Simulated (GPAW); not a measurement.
# ScS (Fm-3m) in GPAW: settings compared

The runs below take ScS through band structure, equation of state, one-shot levels on a semilocal density, with r2SCAN, PBE+D3, PBE, LDA.

Program: GPAW 26.7.0. These are calculated values, not measurements. Logs are shortened: lines on timing, memory, paths and dates and some standing lists are left out, and cuts for length are marked. The log counts tension as positive stress, the text compression.

### 1 The crystal as given

Symmetry: Fm-3m, No. 225, cubic system. Conventional cell: a = 5.166 Å, b = 5.166 Å, c = 5.166 Å, α = 90.00°, β = 90.00°, γ = 90.00°. Around Sc (site symmetry m-3m) lie 6 S at 2.58 Å. S (site symmetry m-3m) has 6 Sc at 2.58 Å as nearest neighbours.

### 2 Band structure, r2SCAN

run.py

```python
from ase import Atoms
from ase.dft.bandgap import bandgap
from ase.io import write
from ase.units import GPa
from gpaw import GPAW, PW

atoms = Atoms(['Sc', 'S'],
              cell=[[0.0, 2.583, 2.583],
                    [2.583, 0.0, 2.583],
                    [2.583, 2.583, 0.0]],
              scaled_positions=[[0.5, 0.5, 0.5],
                                [0.0, 0.0, 0.0]],
              pbc=True)

calc = GPAW(mode=PW(600),
            xc='MGGA_X_R2SCAN+MGGA_C_R2SCAN',
            kpts={'size': (7, 7, 7), 'gamma': True},
            occupations={'name': 'fermi-dirac', 'width': 0.05},
            nbands=19,
            convergence={'density': 1e-05, 'energy': 1e-05},
            maxiter=150,
            txt='gpaw.txt')
atoms.calc = calc
energy = atoms.get_potential_energy()
forces = atoms.get_forces()
stress = atoms.get_stress()
calc.write('gs.gpw')
write('result.traj', atoms)
print(f'Energy: {energy:.6f} eV')
print('Forces (eV/A):')
print(forces.round(4))
print('Stress (GPa):', (stress / GPa).round(3))
print('Fermi level:', round(calc.get_fermi_level(), 4), 'eV')
print(f'Gap: {bandgap(calc)[0]:.4f} eV, direct: {bandgap(calc, direct=True)[0]:.4f} eV')

path = atoms.cell.bandpath('GXWKGLUWLK,UX', npoints=80, eps=1e-4)
bs_calc = calc.fixed_density(kpts=path, symmetry='off', nbands=29,
                             convergence={'bands': 'CBM+6.0', 'eigenstates': 1e-6}, txt='bands.txt')
bs = bs_calc.band_structure()
bs.write('bs.json')
print(f'Gap on the path: {bandgap(bs_calc)[0]:.4f} eV')
```

Potentials or basis: GPAW PAW data sets (gpaw-data 1.2.1), pw.

Started as:

```bash
$ OMP_NUM_THREADS=1 python run.py
```

gpaw.txt:

```text
__  _  _
 | _ |_)|_||  |
 |__||  | ||/\| - 26.7.0

Input parameters:
  mode=PW(ecut=600.0),
  convergence={'density': 1e-05, 'energy': 1e-05},
  kpts=MonkhorstPack(size=(7, 7, 7), gamma=True),
  maxiter=150,
  nbands=19,
  occupations=Occupations(name='fermi-dirac', width=0.05),
  xc=XC(name='MGGA_X_R2SCAN+MGGA_C_R2SCAN')

Diagonalizing LCAO Hamiltonian
Converting LCAO to pw mode

               Sc

       S

Atoms  # Å, Bohr magnetons
|   | symbol |        x |        y |        z |    initial magnetic moments |
|---|--------|----------|----------|----------|-----------------------------|
| 0 |     Sc | 2.583000 | 2.583000 | 2.583000 | ( 0.0000,  0.0000,  0.0000) |
| 1 |      S | 0.000000 | 0.000000 | 0.000000 | ( 0.0000,  0.0000,  0.0000) |

Unit cell  # Å
| periodic |        x |        y |        z |  lengths |    angles |
|----------|----------|----------|----------|----------|-----------|
|      yes | 0.000000 | 2.583000 | 2.583000 | 3.652914 | 60.000000 |
|      yes | 2.583000 | 0.000000 | 2.583000 | 3.652914 | 60.000000 |
|      yes | 2.583000 | 2.583000 | 0.000000 | 3.652914 | 60.000000 |

Number of symmetries: 48
Symmetry operations  # r_c * U_cc + t_c -> r_c
|    | kind |            matrix            |
|----|------|------------------------------|
|  0 |  σ   |  1, 0, 0,  1, 0,-1,  1,-1, 0 |
|  1 |  C2  |  1, 0, 0,  1,-1, 0,  1, 0,-1 |
|  2 |  E   |  1, 0, 0,  0, 1, 0,  0, 0, 1 |
|  3 |  σ   |  1, 0, 0,  0, 0, 1,  0, 1, 0 |
|  4 |  C4  |  1, 0,-1,  1, 0, 0,  1,-1, 0 |
|  5 |  S6  |  1, 0,-1,  1,-1, 0,  1, 0, 0 |
|  6 |  σ   |  1, 0,-1,  0, 1,-1,  0, 0,-1 |
|  7 |  C3  |  1, 0,-1,  0, 0,-1,  0, 1,-1 |
|  8 |  S6  |  1,-1, 0,  1, 0, 0,  1, 0,-1 |
|  9 |  C4  |  1,-1, 0,  1, 0,-1,  1, 0, 0 |
| 10 |  C3  |  1,-1, 0,  0,-1, 1,  0,-1, 0 |
| 11 |  σ   |  1,-1, 0,  0,-1, 0,  0,-1, 1 |
| 12 |  σ   |  0, 1, 0,  1, 0, 0,  0, 0, 1 |
| 13 |  C4  |  0, 1, 0,  0, 1,-1, -1, 1, 0 |
| 14 |  C3  |  0, 1, 0,  0, 0, 1,  1, 0, 0 |
| 15 |  S6  |  0, 1, 0, -1, 1, 0,  0, 1,-1 |
| 16 |  C2  |  0, 1,-1,  1, 0,-1,  0, 0,-1 |
| 17 |  σ   |  0, 1,-1,  0, 1, 0, -1, 1, 0 |
| 18 |  S4  |  0, 1,-1,  0, 0,-1,  1, 0,-1 |
| 19 |  C4  |  0, 1,-1, -1, 1, 0,  0, 1, 0 |
| 20 |  C3  |  0, 0, 1,  1, 0, 0,  0, 1, 0 |
| 21 |  σ   |  0, 0, 1,  0, 1, 0,  1, 0, 0 |
| 22 |  S6  |  0, 0, 1,  0,-1, 1, -1, 0, 1 |
| 23 |  C4  |  0, 0, 1, -1, 0, 1,  0,-1, 1 |
| 24 |  S4  |  0, 0,-1,  1, 0,-1,  0, 1,-1 |
| 25 |  C3  |  0, 0,-1,  0, 1,-1,  1, 0,-1 |
| 26 |  C2  |  0, 0,-1,  0,-1, 0, -1, 0, 0 |
| 27 |  S6  |  0, 0,-1, -1, 0, 0,  0,-1, 0 |
| 28 |  S4  |  0,-1, 1,  1,-1, 0,  0,-1, 0 |
| 29 |  C4  |  0,-1, 1,  0, 0, 1, -1, 0, 1 |
| 30 |  C2  |  0,-1, 1,  0,-1, 0,  1,-1, 0 |
| 31 |  σ   |  0,-1, 1, -1, 0, 1,  0, 0, 1 |
| 32 |  C3  |  0,-1, 0,  1,-1, 0,  0,-1, 1 |
| 33 |  S6  |  0,-1, 0,  0, 0,-1, -1, 0, 0 |
| 34 |  S4  |  0,-1, 0,  0,-1, 1,  1,-1, 0 |
| 35 |  C2  |  0,-1, 0, -1, 0, 0,  0, 0,-1 |
| 36 |  C2  | -1, 1, 0,  0, 1, 0,  0, 1,-1 |
| 37 |  S6  | -1, 1, 0,  0, 1,-1,  0, 1, 0 |
| 38 |  S4  | -1, 1, 0, -1, 0, 1, -1, 0, 0 |
| 39 |  C3  | -1, 1, 0, -1, 0, 0, -1, 0, 1 |
| 40 |  S6  | -1, 0, 1,  0, 0, 1,  0,-1, 1 |
| 41 |  C2  | -1, 0, 1,  0,-1, 1,  0, 0, 1 |
| 42 |  C3  | -1, 0, 1, -1, 1, 0, -1, 0, 0 |
| 43 |  S4  | -1, 0, 1, -1, 0, 0, -1, 1, 0 |
| 44 |  C2  | -1, 0, 0,  0, 0,-1,  0,-1, 0 |
| 45 |  i   | -1, 0, 0,  0,-1, 0,  0, 0,-1 |
| 46 |  σ   | -1, 0, 0, -1, 1, 0, -1, 0, 1 |
| 47 |  C2  | -1, 0, 0, -1, 0, 1, -1, 1, 0 |

BZ-sampling:
  Number of BZ points: 343
  Number of IBZ points: 20

  Monkhorst-Pack size: [7, 7, 7]
  Monkhorst-Pack shift: [0, 0, 0]

K-points  # in reciprocal-cell coordinates
|     |                                coordinates |     weight |
|-----|--------------------------------------------|------------|
|   0 | (  0.00000000,   0.00000000,   0.00000000) | 0.00291545 |
|   1 | (  0.14285714,   0.14285714,   0.00000000) | 0.01749271 |
|   2 | (  0.14285714,   0.14285714,   0.14285714) | 0.02332362 |
|   3 | (  0.28571429,   0.14285714,   0.14285714) | 0.03498542 |
|   4 | (  0.28571429,   0.28571429,   0.00000000) | 0.01749271 |
|   5 | (  0.28571429,   0.28571429,   0.14285714) | 0.06997085 |
|   6 | (  0.28571429,   0.28571429,   0.28571429) | 0.02332362 |
|   7 | (  0.42857143,  -0.28571429,  -0.28571429) | 0.03498542 |
|   8 | (  0.42857143,   0.28571429,  -0.42857143) | 0.13994169 |
|   9 | (  0.42857143,   0.28571429,  -0.28571429) | 0.06997085 |
| ... |                                            |            |
|  19 | (  0.42857143,   0.42857143,   0.42857143) | 0.02332362 |

Plane wave coefficients: 1173
Cutoff: 600.0 eV

Spin-components: 1 (collinear spins)
Bands:           19
Projectors:      11
Spin-degeneracy: 2
Datatype:        complex128

Parallelization:
  kpt:    1
  domain: 1
  band:   1

Density:
  Valence electrons: 17.0
  Components: 1
  Grid points: [21 21 21]
  Charge: 0.0  # |e|

Potential:
  Grid points: [21 21 21]

species:
  Sc:
    name:    Scandium
    Z:       21.0
    valence: 11
    core:    10
    charge:  0.0  # [|e|]
    compensation charges:
      type: gauss
      rc: 0.39  # [Å]
      lmax: 2
    cutoffs:
      filter: 2.14  # [Å]
      core: 1.08  # [Å]
    projectors
    | kind |    occ | energy [eV] | rcut [Å] |
    |------|--------|-------------|----------|
    |   3s |  2.000 |     -55.031 |    1.228 |
    |   4s |  2.000 |      -4.183 |    1.228 |
    |   3p |  6.000 |     -33.625 |    1.281 |
    |   4p |  0.000 |      -1.467 |    1.281 |
    |   3d |  1.000 |      -3.233 |    1.196 |
    |    d |        |      23.979 |    1.196 |

    Using partial waves for Sc as LCAO basis

  S:
    name:    Sulfur
    Z:       16.0
    valence: 6
    core:    10
    charge:  0.0  # [|e|]
    compensation charges:
      type: gauss
      rc: 0.24  # [Å]
      lmax: 2
    cutoffs:
      filter: 1.77  # [Å]
      core: 1.66  # [Å]
    projectors
    | kind |    occ | energy [eV] | rcut [Å] |
    |------|--------|-------------|----------|
    |   3s |  2.000 |     -17.254 |    0.974 |
    |   3p |  4.000 |      -7.008 |    0.979 |
    |    s |        |       9.957 |    0.974 |
    |    p |        |      20.203 |    0.979 |
    |    d |        |       0.000 |    0.900 |

    Using partial waves for S as LCAO basis

Reference energy: -31646.503018  # eV

eigensolver:
  PPCG
  Converge bands: occupied
  niter=2

density mixing:
  MSR1-Mixer
  Pratt-step length: 0.05
  Maximum mixing coefficient: 0.75
  Old densities: 10
  SVD Regularization: 0.005
  Good broyden scale: 1.0
  Trust region scale: 1.0
  Backstep threshold: 4.0
  History deletion threshold: 6.0
  Fourier metric: weight=20.0, sigma=0.015

occupation numbers:
  Fermi-Dirac:
    width: 0.0500  # eV

poisson solver:
  ecut: 4800.0  # eV

xc functional:
  name: MGGA_X_R2SCAN+MGGA_C_R2SCAN with 2 nearest neighbor stencil

convergence criteria:
- Maximum integral of absolute [dens]ity change: 1e-05 electrons / valence electron
- Maximum [total energy] change in last 3 cyles: 1e-05 eV / valence electron
- Maximum integral of absolute [eigenst]ate change: 4e-08 eV^2 / valence electron
maximum number of iterations: 150

SCF iterations
|iter     | |      energy | eigst |  dens |
|---------|-|-------------|-------|-------|
|iter:   1| |  -25.738785 | +0.55 |       |
|iter:   2| |  -21.583948 | -0.89 | -1.31 |
|iter:   3| |-6859732.492207 | +5.42 | -1.29 |
|iter:   4| |  -21.895446 | +1.83 | +2.24 |
|iter:   5| |  -21.561415 | +0.60 | -0.80 |
|iter:   6| |  -21.518435 | -1.07 | -1.72 |
|iter:   7| |  -21.521663 | -2.80 | -2.09 |
|iter:   8| |  -21.520827 | -4.03 | -2.55 |
|iter:   9| |  -21.520802 | -4.61 | -3.10 |
|iter:  10| |  -21.520809c| -5.41 | -3.56 |
|iter:  11| |  -21.520804c| -6.05 | -3.70 |
|iter:  12| |  -21.520803c| -6.43 | -4.12 |
|iter:  13| |  -21.520802c| -7.49c| -4.64 |
|iter:  14| |  -21.520802c| -8.41c| -5.20c|

Converged in 14 steps
Energy contributions relative to reference atoms: (reference = -31646.503018)

Energy contributions:
  Kinetic:           4.146383
  Coulomb:          -3.426425
  Zero:              0.126524
  External:          0.000000
  Xc:              -22.363380
  Entropy:          -0.007809
  Spinorbit:         0.000000
  ----------------------------
  Free energy:     -21.524707
  Extrapolated:    -21.520802

dipole moment: (-16.492451, -16.492451, -16.492451)  # |e|*Ang

Fermi level: 9.797
Eigenvalues  # (at kpt = [0.000, 0.000, 0.000])
| band index |      eig [eV] | occ [0-2] |
|------------|---------------|-----------|
|          0 |       -42.864 |     2.000 |
|        ... |               |           |
|          3 |       -20.497 |     2.000 |
|          4 |        -6.831 |     2.000 |
|          5 |         6.298 |     2.000 |
|          6 |         6.298 |     2.000 |
|          7 |         6.298 |     2.000 |
|          8 |         9.398 |     1.999 |
|          9 |         9.398 |     1.999 |
|         10 |         9.398 |     1.999 |
|         11 |         9.937 |     0.115 |
|         12 |         9.937 |     0.115 |
|         13 |        12.901 |     0.000 |
|         14 |        18.903 |     0.000 |
|         15 |        20.213 |     0.000 |
|         16 |        20.213 |     0.000 |
|         17 |        20.213 |     0.000 |
|         18 |        23.915 |     0.000 |

No gap
No difference between direct/indirect transitions

Forces  # eV/Ang
|       x |        y |        z |
|---------|----------|----------|
| 0.00000 | -0.00000 | -0.00000 |  # Sc   0
| 0.00000 | -0.00000 |  0.00000 |  # S    1

Stress tensor  # eV/Ang^3
|         x |         y |         z |
|-----------|-----------|-----------|
| -0.018548 | -0.000000 | -0.000000 |
| -0.000000 | -0.018548 |  0.000000 |
| -0.000000 |  0.000000 | -0.018548 |

# Writing to gs.gpw (mode='')
```

It took 1.8 min on 1 thread of AMD EPYC 7R43 (Zen 3), shared host; peak memory 0.33 GiB.

What came out:

| Item | Value |
| --- | --- |
| Free energy | -21.5247 eV |
| Pressure | 3.0 GPa |
| Band gap along the path | none (metal or under the smearing width) |

Levels at the corners of the path, in eV from the Fermi level:
```
point  band 6  band 7  band 8  band 9  band 10  band 11
    Γ   -3.50   -3.50   -3.50   -0.40    -0.40    -0.40
    X   -7.00   -4.79   -4.79   -2.33     1.04     2.33
    W   -6.34   -6.34   -5.97    0.76     0.76     2.02
    K   -6.69   -6.44   -5.23   -0.56     1.98     2.17
    Γ   -3.50   -3.50   -3.50   -0.40    -0.40    -0.40
    L   -8.11   -5.54   -5.54    1.79     1.79     2.07
    U   -6.69   -6.44   -5.23   -0.56     1.98     2.17
    W   -6.34   -6.34   -5.97    0.76     0.76     2.02
    L   -8.11   -5.54   -5.54    1.79     1.79     2.07
    K   -6.69   -6.44   -5.23   -0.56     1.98     2.17
    U   -6.69   -6.44   -5.23   -0.56     1.98     2.17
    X   -7.00   -4.79   -4.79   -2.33     1.04     2.33
```

Caveat: the PAW data sets were made with another functional, which shifts forces and pressure a little.

### 3 Equation of state, PBE+D3

run.py

```python
from ase.calculators.mixing import SumCalculator
from ase.eos import EquationOfState
from ase.io import Trajectory, read
from ase.units import GPa
from dftd3.ase import DFTD3
from gpaw import GPAW, PW

atoms = read('POSCAR')

traj = Trajectory('eos.traj', 'w')
volumes, energies = [], []
for x in [0.94, 0.96, 0.98, 1.0, 1.02, 1.04, 1.06]:
    a = atoms.copy()
    a.set_cell(atoms.cell * x**(1 / 3), scale_atoms=True)
    calc = GPAW(mode=PW(600),
                xc='PBE',
                kpts={'size': (7, 7, 7), 'gamma': True},
                occupations={'name': 'fermi-dirac', 'width': 0.05},
                nbands=19,
                convergence={'density': 1e-05, 'energy': 1e-05},
                maxiter=150,
                txt=f'eos-{x:.2f}.txt')
    a.calc = SumCalculator([calc, DFTD3(method='pbe', damping='d3zero')])
    energies.append(a.get_potential_energy())
    volumes.append(a.get_volume())
    p = -a.get_stress()[:3].mean() / GPa
    calc.write(f'eos-{x:.2f}.gpw')
    traj.write(a)
    print(f'{x:.2f} {volumes[-1]:10.4f} A^3 {energies[-1]:14.6f} eV {p:9.3f} GPa', flush=True)

v0, e0, B = EquationOfState(volumes, energies, eos='birchmurnaghan').fit()
print(f'V0 = {v0:.4f} A^3, E0 = {e0:.6f} eV, B0 = {B / GPa:.2f} GPa')
```

POSCAR

```
ScS
1.0
    0.0000000000      2.5830000000      2.5830000000
    2.5830000000      0.0000000000      2.5830000000
    2.5830000000      2.5830000000      0.0000000000
Sc S
1 1
Direct
    0.5000000000      0.5000000000      0.5000000000
    0.0000000000      0.0000000000      0.0000000000
```

Potentials or basis: GPAW PAW data sets (gpaw-data 1.2.1), pw.

Started as:

```bash
$ OMP_NUM_THREADS=1 python run.py
```

Run time: 59 s. Hardware: 1 thread of AMD EPYC 7R43 (Zen 3), shared host; peak memory 0.23 GiB.

It converged, with:

| Item | Value |
| --- | --- |
| Equilibrium volume | 17.34 Å³/atom |
| Bulk modulus | 105 GPa |
| Pressure derivative of the bulk modulus | 4.4 |

Energy against volume, from the lowest point:
```csv
volume (Å³/atom),energy (meV/atom)
16.199,27.38
16.544,12.68
16.889,3.76
17.233,0.00
17.578,0.88
17.923,5.94
18.267,14.74
```

Zero-point motion and thermal expansion aren't in these numbers.

(Continued in part 2 of 2.)
